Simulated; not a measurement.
# Response of TaAl3 to small distortions

```
Ta Al
1.0
    -1.92060    1.92060    4.27010
     1.92060   -1.92060    4.27010
     1.92060    1.92060   -4.27010
Ta Al
1 3
Direct
  0.50000 0.50000 0.00000
  0.00000 0.00000 0.00000
  0.75000 0.25000 0.50000
  0.25000 0.75000 0.50000
```

Atoms are numbered in the order listed.

The geometry is COD entry 4312726, unchecked; take it as a test cell.

No spin–orbit coupling, which matters for the heavy atoms here.

Computed with DFT, LDA, all-electron LAPW, scalar-relativistic.

Numerical set-up: a Γ-centred 15×15×15 k mesh, Fermi–Dirac smearing of 0.05 eV, basis error target 1 meV/atom, no spin polarisation.

The unchanged cell is at -4.87 GPa.

In a metal, stresses and small energies carry noise from the k mesh.

x, y and z are the Cartesian axes of the cell as listed; fractional coordinates follow a strain, and an engineering shear is twice the off-diagonal strain component.

(1) One change gave: energy change +2 meV/atom; stress change (xx, yy, zz, yz, xz, xy) 0.05, 0.05, 0.05, 1.03, 1.03, 1.30 GPa, compression positive; change of the force on Al4 (0.023, -0.023, 0.000) eV/Å. Which change was it?
A. equal xy, yz and zx engineering shear strains of +1 %
B. equal xy, yz and zx engineering shear strains of +2 %
C. equal xy, yz and zx engineering shear strains of -2 %
D. equal xy, yz and zx engineering shear strains of -1 %

## Answers

(1) D. For equal xy, yz and zx engineering shear strains of -2 %: energy change +7 meV/atom; stress change (xx, yy, zz, yz, xz, xy) 0.20, 0.20, 0.18, 2.06, 2.06, 2.60 GPa, compression positive; change of the force on Al4 (0.044, -0.044, 0.000) eV/Å. For equal xy, yz and zx engineering shear strains of +1 %: energy change +2 meV/atom; stress change (xx, yy, zz, yz, xz, xy) 0.05, 0.05, 0.05, -1.02, -1.02, -1.29 GPa, compression positive; change of the force on Al3 (0.023, -0.023, 0.000) eV/Å. For equal xy, yz and zx engineering shear strains of +2 %: energy change +6 meV/atom; stress change (xx, yy, zz, yz, xz, xy) 0.20, 0.20, 0.19, -2.04, -2.04, -2.57 GPa, compression positive; change of the force on Al3 (0.047, -0.047, 0.000) eV/Å.

Cost: 5 timed runs behind this (inputs of 4 atoms) took 3.1 to 10 min of wall time each (median 9.7 min), on one thread of Arm Neoverse V1 or Arm Neoverse V2. Launch command: `dft run input.yaml --threads 1 --pin off --max-ram 4096MiB --backend cpu --events-out ev --progress --plain --runs-dir out`. The hosts were shared, and the program was a development build.
